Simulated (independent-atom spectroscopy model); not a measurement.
## BaSrO₂: neutron scattering length density

Material: BaSrO₂, density 5.393 g/cm³ (from a DFT-relaxed cell). Calculated from tabulated bound coherent scattering lengths (real part) and cross sections, with absorption scaled as 1/v; nuclear scattering only.

Wavelength 0.5 Å.

* Scattering length density: 3.00 × 10⁻⁶ Å⁻²
* Critical q: 0.0123 Å⁻¹
* Absorption coefficient: 0.00837 cm⁻¹
* Incoherent coefficient: 0.00265 cm⁻¹
* N × coherent cross section (no crystal structure): 0.226 cm⁻¹
* 1/e length, absorption and incoherent: 907 mm
* X-ray scattering length density at Cu Kα (rₑNΣf₁, Henke): 38.7 × 10⁻⁶ Å⁻²
